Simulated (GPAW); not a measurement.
The system is C.

```
C
1.0
     2.52210    0.00000    0.00000
    -1.26105    2.18420    0.00000
     0.00000    0.00000    8.23710
C
8
Cartesian
  1.2611 0.7281 6.9501
  0.0000 1.4561 2.8315
  1.2611 0.7281 5.4056
  0.0000 1.4561 1.2870
  0.0000 0.0000 7.4649
  0.0000 0.0000 3.3463
  0.0000 0.0000 4.8908
  0.0000 0.0000 0.7722
```

This is a hexagonal form of diamond, not graphite.

```yaml
Program: GPAW 26.7.0
Task: relaxation of cell and atoms
Functional: PBEsol
Potentials_or_basis: PAW data sets generated in the run's folder for this functional
Cutoff: 800 eV
Basis: pw
k_mesh: 7 × 7 × 2
Occupations: fermi-dirac, width 0.05 eV
Spin: no spin polarisation
```

At the start: pressure -4.7 GPa; volume 5.67 Å³/atom.

Question: How do energy, volume and symmetry change on relaxing?

Answer: Over 8 steps the energy falls by 3.0 meV/atom and the volume is 5.61 Å³/atom (-1.1 %); space group P6_3/mmc (No. 194, to 0.05 Å).

The path:
| step | energy change (eV) | largest force (eV/Å) | pressure (GPa) | volume (Å³) |
| --- | --- | --- | --- | --- |
| 1 | 0.0000 | 0.3304 | -4.65 | 45.38 |
| 2 | -0.0105 | 0.0912 | -4.30 | 45.34 |
| 3 | -0.0146 | 0.0608 | -3.65 | 45.27 |
| 4 | -0.0177 | 0.1313 | -2.73 | 45.17 |
| 5 | -0.0224 | 0.1512 | -0.83 | 44.98 |
| 6 | -0.0239 | 0.0745 | 0.12 | 44.88 |
| 7 | -0.0242 | 0.0113 | 0.22 | 44.87 |
| 8 | -0.0242 | 0.0001 | 0.14 | 44.88 |

Final structure:
```
C
1.0
     2.50475    0.00000    0.00000
    -1.25238    2.16918    0.00000
     0.00000    0.00000    8.26024
C
8
Direct
  0.66667 0.33333 0.84446
  0.33333 0.66667 0.34446
  0.66667 0.33333 0.65554
  0.33333 0.66667 0.15554
  0.00000 0.00000 0.90705
  0.00000 0.00000 0.40705
  0.00000 0.00000 0.59295
  0.00000 0.00000 0.09295
```

Caveat: the k mesh is coarse; the real-space grid changes only in steps as the cell moves.

Run time: the PBEsol cell relaxation behind this (8 atoms in its input) took 95 s of wall time on one thread of Intel Xeon 6975P-C (Granite Rapids). The host was shared, so the time is rough.
